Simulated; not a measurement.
GdPd3 (Pm-3m); U = 4 eV on Gd f.

```
Gd Pd
1.0
     4.08000    0.00000    0.00000
     0.00000    4.08000    0.00000
     0.00000    0.00000    4.08000
Gd Pd
1 3
Direct
  0.00000 0.00000 0.00000
  0.00000 0.50000 0.50000
  0.50000 0.00000 0.50000
  0.50000 0.50000 0.00000
```

Geometry: a structure as deposited in COD; nothing is relaxed.

Settings: PBE, 8×8×8 k mesh, Fermi–Dirac smearing of 0.05 eV. LAPW is all-electron LAPW. Site moments are integrated in spheres about the atoms. Start moments (μB): Gd1 7. DFT+U (Dudarev's form): U = 4.0 eV on Gd f.

Iteration by iteration:

| iteration | Harris–Foulkes energy less the last (meV) | density residual (eV) | M (μB) | ∫|m| (μB) |
| --- | --- | --- | --- | --- |
| 1 | -6902.952 | 1.3e+01 | 7.0257 | 7.2750 |
| 2 | -788.910 | 1.6e-01 | 7.0653 | 7.1576 |
| 3 | -49.091 | 9.5e-02 | 7.0351 | 7.1892 |
| 4 | -15.349 | 9.1e-02 | 7.0332 | 7.2066 |
| 5 | -6.804 | 3.9e-02 | 7.0267 | 7.2014 |
| 6 | -1.475 | 5.9e-03 | 7.0247 | 7.1909 |
| 7 | 0.155 | 1.3e-04 | 7.0244 | 7.1845 |
| 8 | 0.046 | 1.3e-04 | 7.0246 | 7.1850 |
| 9 | -0.018 | 6.8e-05 | 7.0245 | 7.1852 |
| 10 | -0.001 | 2.5e-06 | 7.0245 | 7.1848 |
| 11 | 0.000 | 1.5e-07 | 7.0246 | 7.1847 |
| 12 | 0.000 | 1.0e-08 | 7.0246 | 7.1847 |

Site moments (μB): Gd1 7.04, Pd2 -0.02, Pd3 -0.02, Pd4 -0.02. Cell moment 7.02 μB.

Spin–orbit coupling is left out although heavy atoms are present. With open f shells a run can end in a state that isn't the lowest. The magnetic state is the one that this cell and start allow. It needn't be the compound's measured order, which may need a larger cell or be absent.

Timing: the run behind this (4 atoms in its input) took 72 s (wall time) on 2 threads of Arm Neoverse V2, with a peak memory of 1 GiB. The command was `dft run input.yaml --threads 2 --pin off --max-ram 6144MiB --backend cpu --events-out ev --progress --plain --runs-dir out`. The host was shared with other jobs. The program was a development build.
